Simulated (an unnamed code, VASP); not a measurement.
# Two plane-wave programs on AlGaN2

```
CELL_PARAMETERS angstrom
3.17126 0.00000 0.00000
-1.58563 2.74639 0.00000
0.00000 0.00000 5.13987
ATOMIC_POSITIONS crystal
Al 0.00000 0.00000 0.99927
Ga 0.66667 0.33333 0.49726
N 0.66667 0.33333 0.11166
N 0.00000 0.00000 0.62821
```

Alike in both runs: task relaxation of cell and atoms; functional PBE; k mesh 9 × 9 × 6; occupations gaussian, width 0.02 eV; no spin polarisation.

```csv
,VASP,unnamed code
version,VASP 6.6.1,unnamed code
potentials or method,"VASP PAW PBE potentials, release 64 (Al, Ga_d, N)","scalar-relativistic, plane waves, PAW"
plane-wave cutoff (eV),600,420
valence electrons in the cell,26,26
```

|  | VASP | unnamed code | unnamed code less VASP |
| --- | --- | --- | --- |
| gap on the k mesh at the Fermi level, each at its own relaxed structure (eV) | 2.70 | 2.69 | -0.015 |
| relaxed volume (Å³/atom) | 11.19 | 11.20 | +0.014 |
| relaxed cell length with the largest relative difference (Å) | 3.171 | 3.172 | +0.0017 |

Expect the measured gap to be larger: semilocal functionals such as PBE lack the derivative discontinuity.

Run times:

- unnamed code: 37 s of wall time on 1 thread of an Arm Neoverse N1, started by `dft run input.yaml --threads 1 --pin off --max-ram 2048MiB --backend cpu --events-out ev --progress --plain --runs-dir out`.

Each time is that of a single run on a host shared with other jobs, which can slow it. The unnamed code's time covers its whole relaxation, of 4 steps. The unnamed code was a development build. These times show the scale of the cost.
